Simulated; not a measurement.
The system is TiS.

```
CELL_PARAMETERS angstrom
3.26717 0.00000 0.00000
-1.63359 2.82945 0.00000
0.00000 0.00000 3.21706
ATOMIC_POSITIONS crystal
Ti 0.66667 0.33333 0.00000
S 0.00000 0.00000 0.50000
```

The cell comes from a database or a generator and needn't be the stable form of this composition.

| Item | Value |
| --- | --- |
| Program | unnamed code |
| Task | single point |
| Functional | PBE |
| Potentials or basis | all-electron LAPW, scalar-relativistic |
| Cutoff | 244 eV (chosen from the basis error) |
| Basis error allowed | 0.001 eV/atom |
| k mesh | 9 × 9 × 8 |
| Occupations | fermi-dirac, width 0.05 eV |
| Spin | no spin polarisation |

On this cell: pressure 0.2 GPa; largest force under 0.003 eV/Å; band gap on the k mesh none (metal or under the smearing width).

The same run follows on a disturbed copy (atoms moved at random, drawn with an rms of 0.05 Å):

```
Ti S
1.0
     3.26717    0.00000    0.00000
    -1.63359    2.82945    0.00000
     0.00000    0.00000    3.21706
Ti S
1 1
Cartesian
  1.6452 0.9119 -0.0008
  0.0022 -0.0213 1.5828
```

Q: What does the disturbed cell give?

A: The energy (extrapolated to zero smearing) moves by +1.5 meV/atom; pressure 0.3 GPa; largest force 0.222 eV/Å; band gap on the k mesh none (metal or under the smearing width).

Forces on the atoms (eV/Å):
```
Ti  -0.092  0.097 -0.177
S    0.092 -0.097  0.177
```

Stress tensor (GPa, compression positive):
```
 0.57 -0.22  0.05
-0.22  0.10 -0.05
 0.05 -0.05  0.17
```

Timing: of two timed runs behind this (PBE single point; inputs of 2 atoms), the shorter needed 8.3 s of wall time and the longer 37 s, on one thread of Intel Xeon 6975P-C (Granite Rapids). Launch command: `dft run input.yaml --threads 1 --pin off --max-ram 2560MiB --backend cpu --events-out ev --progress --plain --runs-dir out`. The hosts were shared, and the program was a development build.
